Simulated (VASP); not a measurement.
# Al (R-3m) in VASP: further runs

Runs on Al. Level: PBE. Tasks: single point.

Everything below comes from runs of VASP 6.6.1. Logs are shortened: lines on timing, memory, paths and dates and some standing lists are left out, and cuts for length are marked.

## (1) The structure

Symmetry: R-3m, No. 166, trigonal system. Conventional cell: a = 5.336 Å, b = 5.336 Å, c = 1.961 Å, α = 90.00°, β = 90.00°, γ = 120.00°. Al (site symmetry -3m) has 2 Al at 1.96 Å as nearest neighbours.

This isn't the form of Al at room conditions, which is fcc.

## (2) Single point, PBE

File INCAR:

```
SYSTEM = Al
PREC = Accurate ; ENCUT = 520
EDIFF = 1E-7 ; ISMEAR = 0
SIGMA = 0.15 ; LREAL = .False.
LASPH = .True. ; NELM = 100
ALGO = Fast ; ISIF = 2
LWAVE = .False. ; LCHARG = .False.
GGA = PE ; NBANDS = 8
```

File KPOINTS:

```
regular mesh
0
Gamma
  24 24 24
  0 0 0
```

File POSCAR:

```
Al
1.0
   -2.1381448172      1.6350519191      1.6350519191
    1.6350519191     -2.1381448172      1.6350519191
    1.6350519191      1.6350519191     -2.1381448172
Al
1
Direct
    0.0000000000      0.0000000000      0.0000000000
```

Potentials or basis: VASP PAW PBE potentials, release 64 (Al).

Launch:

```sh
cat potpaw_PBE.64/Al/POTCAR > POTCAR
mpirun -np 1 vasp_std > vasp.out
```

OUTCAR:

```text
SYSTEM = Al
   PREC = Accurate
   ENCUT = 520
   EDIFF = 1E-7
   ISMEAR = 0
   LREAL = .False.
   LASPH = .True.
   NELM = 100
   ISIF = 2
   GGA = PE

 ion  position               nearest neighbor table
   1  0.000  0.000  0.000-

  LATTYP: Found a trigonal (rhomboedric) cell.
 ALAT       =     3.1493575243
 COS(alpha) =    -0.4354066986

  Lattice vectors:

 A1 = (  -2.1381448172,   1.6350519191,   1.6350519191)
 A2 = (   1.6350519191,  -2.1381448172,   1.6350519191)
 A3 = (   1.6350519191,   1.6350519191,  -2.1381448172)

Analysis of symmetry for initial positions (statically):
=====================================================================
 Subroutine PRICEL returns:
 Original cell was already a primitive cell.

 Routine SETGRP: Setting up the symmetry group for a
 trigonal (rhombohedral) supercell.

 Subroutine GETGRP returns: Found 12 space group operations
 (whereof 12 operations were pure point group operations)
 out of a pool of 12 trial point group operations.

The static configuration has the point symmetry D_3d.

Analysis of symmetry for dynamics (positions and initial velocities):
=====================================================================
 Subroutine PRICEL returns:
 Original cell was already a primitive cell.

 Routine SETGRP: Setting up the symmetry group for a
 trigonal (rhombohedral) supercell.

 Subroutine GETGRP returns: Found 12 space group operations
 (whereof 12 operations were pure point group operations)
 out of a pool of 12 trial point group operations.

The dynamic configuration has the point symmetry D_3d.

 Subroutine INISYM returns: Found 12 space group operations
 (whereof 12 operations are pure point group operations),
 and found     1 'primitive' translations

----------------------------------------------------------------------------------------

                                     Primitive cell

  volume of cell :      16.1157

  direct lattice vectors                    reciprocal lattice vectors
    -2.138144817  1.635051919  1.635051919     0.117789894  0.382817156  0.382817156
     1.635051919 -2.138144817  1.635051919     0.382817156  0.117789894  0.382817156
     1.635051919  1.635051919 -2.138144817     0.382817156  0.382817156  0.117789894

  length of vectors
     3.149357524  3.149357524  3.149357524     0.554050909  0.554050909  0.554050909

  position of ions in fractional coordinates (direct lattice)
     0.000000000  0.000000000  0.000000000

  ion indices of the primitive-cell ions
   primitive index   ion index
                 1           1

----------------------------------------------------------------------------------------

 KPOINTS: regular mesh

Automatic generation of k-mesh.
 Grid dimensions read from file:
 generate k-points for:   24   24   24

 Generating k-lattice:

  Cartesian coordinates                     Fractional coordinates (reciprocal lattice)
     0.004907912  0.015950715  0.015950715     0.041666667  0.000000000  0.000000000
     0.015950715  0.004907912  0.015950715     0.000000000  0.041666667  0.000000000
     0.015950715  0.015950715  0.004907912    -0.000000000 -0.000000000  0.041666667

  Length of vectors
     0.023085455  0.023085455  0.023085455

  Shift w.r.t. Gamma in fractional coordinates (k-lattice)
     0.000000000  0.000000000  0.000000000

 Subroutine IBZKPT returns following result:
 ===========================================

 Found   1313 irreducible k-points:

 Following reciprocal coordinates:
            Coordinates               Weight
  0.000000  0.000000  0.000000      1.000000
  0.041667  0.000000  0.000000      6.000000
  0.083333 -0.000000 -0.000000      6.000000
  0.125000  0.000000  0.000000      6.000000
  0.166667  0.000000  0.000000      6.000000
  0.208333  0.000000  0.000000      6.000000
[... 16 lines left out ...]
  0.416667  0.041667  0.000000     12.000000
  0.458333  0.041667  0.000000     12.000000
 [... further k-points ...]
   k-points           NKPTS =   1313   k-points in BZ     NKDIM =   1313   number of bands    NBANDS=      8
   number of dos      NEDOS =    301   number of ions     NIONS =      1
   total plane-waves  NPLWV =  13824
   dimension x,y,z NGX =    24 NGY =   24 NGZ =   24
   dimension x,y,z NGXF=    48 NGYF=   48 NGZF=   48
   ions per type =               1
   NGX,Y,Z   is equivalent  to a cutoff of  12.67, 12.67, 12.67 a.u.
   NGXF,Y,Z  is equivalent  to a cutoff of  25.34, 25.34, 25.34 a.u.
 SYSTEM =  Al
   PREC   = accura    normal or accurate (medium, high low for compatibility)
   ISTART =      0    job   : 0-new  1-cont  2-samecut
   ICHARG =      2    charge: 1-file 2-atom 10-const
   ISPIN  =      1    spin polarized calculation?
   LNONCOLLINEAR =      F non collinear calculations
   LSORBIT =      F    spin-orbit coupling
   LASPH  =      T    aspherical Exc in radial PAW
   ENCUT  =  520.0 eV  38.22 Ry    6.18 a.u.   5.86  5.86  5.86*2*pi/ulx,y,z
   NELM   =    100;   NELMIN=  2; NELMDL= -5     # of ELM steps
   EDIFF  = 0.1E-06   stopping-criterion for ELM
   LREAL  =      F    real-space projection
   EDIFFG = 0.1E-05   stopping-criterion for IOM
   NSW    =      0    number of steps for IOM
   IBRION =     -1    ionic relax: 0-MD 1-quasi-New 2-CG
   NFREE  =      0    steps in history (QN), initial steepest desc. (CG)
   ISIF   =      2    stress and relaxation
   ISYM   =      2    0-nonsym 1-usesym 2-fastsym
   POTIM  = 0.5000    time-step for ionic-motion
   TEBEG  =    0.0;   TEEND  =   0.0 temperature during run
   PSTRESS=    0.0 pullay stress
   NELECT =       3.0000    total number of electrons
   NUPDOWN=      -1.0000    fix difference up-down
   EMIN   =  10.00;   EMAX   =-10.00  energy-range for DOS
   EFERMI =   0.00;   METHOD = LEGACY
   ISMEAR =     0;   SIGMA  =   0.15  broadening in eV -4-tet -1-fermi 0-gaus
   EFERMI_NEDOS =   21; number of points for ismear=-14 and -15
   IALGO  =     68    algorithm
   IMIX   =      4    mixing-type and parameters
     AMIX     =   0.40;   BMIX     =  1.00
     AMIX_MAG =   1.60;   BMIX_MAG =  1.00
  volume/ion in A,a.u.               =      16.12       108.75
  Fermi-wavevector in a.u.,A,eV,Ry     =   0.934757  1.766435 11.888371  0.873771
  Thomas-Fermi vector in A             =   2.061595
   LORBIT       =      0    0 simple, 1 ext, 2 COOP (PROOUT), +10 PAW based schemes
   GGA     = PE    functional components
   LHFCALC =     F    Hartree Fock is set to
   AEXX    =    0.0000 exact exchange contribution
   IVDW    =     0    specifies the selected vdW correction
   LEPSILON=     F    determine dielectric tensor
   LRPA    =     F    only Hartree local field effects (RPA)
 non-spin polarized calculation
 RMM-DIIS sequential band-by-band and
 Gauss-broadening in eV      SIGMA  =   0.15
  energy-cutoff  :      520.00
  volume of cell :       16.12
 maximum number of plane-waves:       446
   NGX = 11   NGY = 11   NGZ = 11

 number of electron       3.0000000 magnetization

 Free energy of the ion-electron system (eV)
  ---------------------------------------------------
  ext. energy  EPLUGINS =         0.00000000
  ---------------------------------------------------
  free energy    TOTEN  =        -1.42121165 eV

  energy without entropy =       -1.41748388  energy(sigma->0) =       -1.41934777

 E-fermi :   7.7957     XC(G=0): -10.1203

 val. band max:        7.7944362810   @ k =   0.3333   0.2500   0.1667
 cond. band min:       7.7969941676   @ k =  -0.2500   0.3333   0.0833
 fundamental gap:      0.0025578866
 Fermi energy:         7.7956850217

 k-point     1 :       0.0000    0.0000    0.0000
  band No.  band energies     occupation
      1      -3.1609      2.00000
      2      14.5444      0.00000
      3      14.5444      0.00000
      4      16.3507      0.00000
      5      16.7196      0.00000
      6      16.7196      0.00000
      7      20.5844      0.00000
      8      38.2714      0.00000

 k-point     2 :       0.0417    0.0000    0.0000
  band No.  band energies     occupation
      1      -3.0824      2.00000
      2      14.3570      0.00000
      3      14.5142      0.00000
      4      16.5137      0.00000
      5      16.7568      0.00000
      6      16.9108      0.00000
      7      20.7929      0.00000
      8      36.4424      0.00000

 k-point     3 :       0.0833   -0.0000   -0.0000
  band No.  band energies     occupation
      1      -2.8472      2.00000
      2      13.9892      0.00000
      3      14.4357      0.00000
      4      16.7561      0.00000
      5      16.8889      0.00000
      6      17.5264      0.00000
      7      21.3853      0.00000
      8      33.7382      0.00000

 k-point     4 :       0.1250    0.0000    0.0000
  band No.  band energies     occupation
      1      -2.4568      2.00000
      2      13.6332      0.00000
      3      14.3427      0.00000
      4      17.0427      0.00000
      5      17.1491      0.00000
      6      18.3750      0.00000
      7      22.2938      0.00000
      8      30.8987      0.00000

 k-point     5 :       0.1667    0.0000    0.0000
  band No.  band energies     occupation
      1      -1.9135      2.00000
      2      13.3513      0.00000
      3      14.2783      0.00000
      4      17.3717      0.00000
      5      17.5520      0.00000
      6      19.3282      0.00000
      7      23.4586      0.00000
      8      28.1688      0.00000
[... 177 lines left out ...]
 k-point    22 :       0.3750    0.0417   -0.0000
  band No.  band energies     occupation
      1       3.9359      2.00000
      2      11.5120      0.00000
      3      16.1478      0.00000
      4      16.7330      0.00000
      5      17.8721      0.00000
      6      19.9585      0.00000
      7      22.5667      0.00000
      8      25.5809      0.00000

 k-point    23 :       0.4167    0.0417    0.0000
  band No.  band energies     occupation
      1       5.2182      2.00000
      2      10.1317      0.00000
      3      16.1116      0.00000
      4      16.8650      0.00000
      5      17.4735      0.00000
      6      19.2639      0.00000
      7      23.6047      0.00000
      8      27.0036      0.00000

 k-point    24 :       0.4583    0.0417    0.0000
  band No.  band energies     occupation
      1       6.1384      2.00000
      2       9.1184      0.00000
      3      15.6930      0.00000
      4      16.5644      0.00000
      5      17.7338      0.00000
      6      19.3300      0.00000
      7      24.2739      0.00000
      8      28.0286      0.00000

 [... further k-points ...]

------------------------ aborting loop because EDIFF is reached ----------------------------------------

  FORCE on cell =-STRESS in cart. coord.  units (eV):
  Direction    XX          YY          ZZ          XY          YZ          ZX
  --------------------------------------------------------------------------------------
  -------------------------------------------------------------------------------------
  Total        5.7086172      5.7086172      5.7086172      6.4899137      6.4899137      6.4899137
  in kB      567.5340176    567.5340176    567.5340176    645.2082272    645.2082272    645.2082272
  external PRESSURE =     567.5340176 kB  Pullay stress =       0.0000000 kB

 VOLUME and BASIS-vectors are now :
 -----------------------------------------------------------------------------
  energy-cutoff  :      520.00
  volume of cell :       16.12
      direct lattice vectors                 reciprocal lattice vectors
    -2.138144817  1.635051919  1.635051919     0.117789894  0.382817156  0.382817156
     1.635051919 -2.138144817  1.635051919     0.382817156  0.117789894  0.382817156
     1.635051919  1.635051919 -2.138144817     0.382817156  0.382817156  0.117789894

 POSITION                                       TOTAL-FORCE (eV/Angst)
 -----------------------------------------------------------------------------------
      0.00000      0.00000      0.00000         0.000000      0.000000      0.000000
 -----------------------------------------------------------------------------------
    total drift:                               -0.000000      0.000000      0.000000

  FREE ENERGIE OF THE ION-ELECTRON SYSTEM (eV)
  ---------------------------------------------------
  free  energy   TOTEN  =        -1.4212116482 eV

  energy  without entropy=       -1.4174838841  energy(sigma->0) =       -1.41934777
```

Wall time 2.5 min (1 thread of AMD EPYC 9R45 (Zen 5), shared host); peak memory 0.23 GiB.

Results:

```
Free energy            : -1.4212 eV
Pressure               : 56.8 GPa
Band gap on the k mesh : none (metal or under the smearing width)
```

Caveat: the pressure on the cell as given is tens of GPa.

## (3) Single point, PBE

This run uses another cell than the first one, of the same volume but with other edges.

File INCAR:

```
SYSTEM = Al
ALGO     = Fast           ! electronic algorithm
EDIFF    = 1E-6           ! SCF threshold, eV
ENCUT    = 520            ! plane-wave cutoff, eV
GGA      = PE             ! functional
ISIF     = 2              ! what is computed and relaxed
ISMEAR   = 0              ! smearing method
LASPH    = .True.         ! aspherical terms in the spheres
LCHARG   = .False.        ! write CHGCAR
LREAL    = .False.        ! projectors in reciprocal space
LWAVE    = .False.        ! write WAVECAR
NBANDS   = 8              ! bands
NELM     = 100            ! most SCF steps
PREC     = Accurate       ! precision mode
SIGMA    = 0.15           ! smearing width, eV
```

File KPOINTS:

```
k-points
0
Gamma
  24 24 24
  0 0 0
```

File POSCAR:

```
Al
1.0
   -1.7637872346      1.5958074980      1.5958074980
    1.5958074980     -1.7637872346      1.5958074980
    1.5958074980      1.5958074980     -1.7637872346
Al
1
Direct
    0.0000000000      0.0000000000      0.0000000000
```

Potentials or basis: VASP PAW PBE potentials, release 64 (Al).

Launch:

```sh
cat potpaw_PBE.64/Al/POTCAR > POTCAR
mpirun -np 1 vasp_std > vasp.out
```

Wall time 94 s (1 thread of AMD EPYC 9R45 (Zen 5), shared host); peak memory 0.23 GiB.

The run converged. Its results:

* Free energy: -3.5243 eV
* Pressure: 7.6 GPa
* Band gap on the k mesh: none (metal or under the smearing width)

Stress tensor (GPa, compression positive):
```
7.61 8.29 8.29
8.29 7.61 8.29
8.29 8.29 7.61
```

Levels at points of the mesh, in eV from the Fermi level:
```tsv
k point	band 1	band 2	band 3	band 4	band 5
(0.00, 0.00, 0.00)	-11.28	11.82	12.46	12.46	12.47
(0.50, 0.00, 0.00)	-3.81	-2.68	7.57	8.21	9.85
(0.50, 0.50, 0.00)	-4.89	-4.84	6.96	7.40	13.84
(0.50, 0.50, 0.50)	1.00	2.66	2.66	3.12	3.12
```

## (4) Single point, PBE

This run uses another cell than the first one, of the same volume but with other edges.

File INCAR:

```
SYSTEM = Al
PREC = Accurate
ENCUT = 520
EDIFF = 1E-7
ISMEAR = 0
SIGMA = 0.15
LREAL = .False.
LASPH = .True.
NELM = 100
ALGO = Fast
ISIF = 2
LWAVE = .False.
LCHARG = .False.
GGA = PE
NBANDS = 8
```

File KPOINTS:

```
regular mesh
0
Gamma
  24 24 24
  0 0 0
```

File POSCAR:

```
Al
1.0
   -2.3389449096      1.6706749354      1.6706749354
    1.6706749354     -2.3389449096      1.6706749354
    1.6706749354      1.6706749354     -2.3389449096
Al
1
Direct
    0.0000000000      0.0000000000      0.0000000000
```

Potentials or basis: VASP PAW PBE potentials, release 64 (Al).

Launch:

```sh
cat potpaw_PBE.64/Al/POTCAR > POTCAR
mpirun -np 1 vasp_std > vasp.out
```

OUTCAR:

```text
SYSTEM = Al
   PREC = Accurate
   ENCUT = 520
   EDIFF = 1E-7
   ISMEAR = 0
   LREAL = .False.
   LASPH = .True.
   NELM = 100
   ISIF = 2
   GGA = PE

 ion  position               nearest neighbor table
   1  0.000  0.000  0.000-

  LATTYP: Found a trigonal (rhomboedric) cell.
 ALAT       =     3.3246011445
 COS(alpha) =    -0.4545454545

  Lattice vectors:

 A1 = (  -2.3389449096,   1.6706749354,   1.6706749354)
 A2 = (   1.6706749354,  -2.3389449096,   1.6706749354)
 A3 = (   1.6706749354,   1.6706749354,  -2.3389449096)

Analysis of symmetry for initial positions (statically):
=====================================================================
 Subroutine PRICEL returns:
 Original cell was already a primitive cell.

 Routine SETGRP: Setting up the symmetry group for a
 trigonal (rhombohedral) supercell.

 Subroutine GETGRP returns: Found 12 space group operations
 (whereof 12 operations were pure point group operations)
 out of a pool of 12 trial point group operations.

The static configuration has the point symmetry D_3d.

[... 164 lines left out ...]
 cond. band min:       7.5276364180   @ k =  -0.2917  -0.4167   0.2500
 fundamental gap:      0.0063871585
 Fermi energy:         7.5245761675

 k-point     1 :       0.0000    0.0000    0.0000
  band No.  band energies     occupation
      1      -3.3013      2.00000
      2      11.5966      0.00000
      3      11.5966      0.00000
      4      14.6259      0.00000
      5      14.8428      0.00000
      6      14.8428      0.00000
      7      19.0126      0.00000
      8      36.9680      0.00000
[... 243 lines left out ...]
 k-point    24 :       0.4583    0.0417    0.0000
  band No.  band energies     occupation
      1       7.5388      0.89346
      2      11.3729      0.00000
      3      16.2524      0.00000
      4      16.8434      0.00000
      5      18.0200      0.00000
      6      20.5938      0.00000
      7      24.6622      0.00000
      8      28.3242      0.00000

 [... further k-points ...]

------------------------ aborting loop because EDIFF is reached ----------------------------------------

  FORCE on cell =-STRESS in cart. coord.  units (eV):
  Direction    XX          YY          ZZ          XY          YZ          ZX
  --------------------------------------------------------------------------------------
  -------------------------------------------------------------------------------------
  Total       10.5414204     10.5414204     10.5414204     11.8613176     11.8613176     11.8613176
  in kB     1047.9971698   1047.9971698   1047.9971698   1179.2174907   1179.2174907   1179.2174907
  external PRESSURE =    1047.9971698 kB  Pullay stress =       0.0000000 kB

 VOLUME and BASIS-vectors are now :
 -----------------------------------------------------------------------------
  energy-cutoff  :      520.00
  volume of cell :       16.12
      direct lattice vectors                 reciprocal lattice vectors
    -2.338944910  1.670674935  1.670674935     0.166266801  0.415667004  0.415667004
     1.670674935 -2.338944910  1.670674935     0.415667004  0.166266801  0.415667004
     1.670674935  1.670674935 -2.338944910     0.415667004  0.415667004  0.166266801

 POSITION                                       TOTAL-FORCE (eV/Angst)
 -----------------------------------------------------------------------------------
      0.00000      0.00000      0.00000        -0.000000      0.000000     -0.000000
 -----------------------------------------------------------------------------------
    total drift:                               -0.000000      0.000000      0.000000

  FREE ENERGIE OF THE ION-ELECTRON SYSTEM (eV)
  ---------------------------------------------------
  free  energy   TOTEN  =         1.9386447743 eV

  energy  without entropy=        1.9451013788  energy(sigma->0) =        1.94187308
```

stdout:

```text
POSCAR found type information on POSCAR Al
 POSCAR found :  1 types and       1 ions
 scaLAPACK will be used
 LDA part: xc-table for (Slater+PW92), standard interpolation
 POSCAR, INCAR and KPOINTS ok, starting setup
 FFT: planning ... GRIDC
 FFT: planning ... GRID_SOFT
 FFT: planning ... GRID
 WAVECAR not read
 entering main loop
```

Wall time 4 min (1 thread of AMD EPYC 9R45 (Zen 5), shared host); peak memory 0.25 GiB.

What came out:

- Free energy: 1.9386 eV
- Pressure: 104.8 GPa
- Band gap on the k mesh: none (metal or under the smearing width)

Stress tensor (GPa, compression positive):
```
104.80 117.92 117.92
117.92 104.80 117.92
117.92 117.92 104.80
```

Caveat: the pressure on the cell as given is tens of GPa.
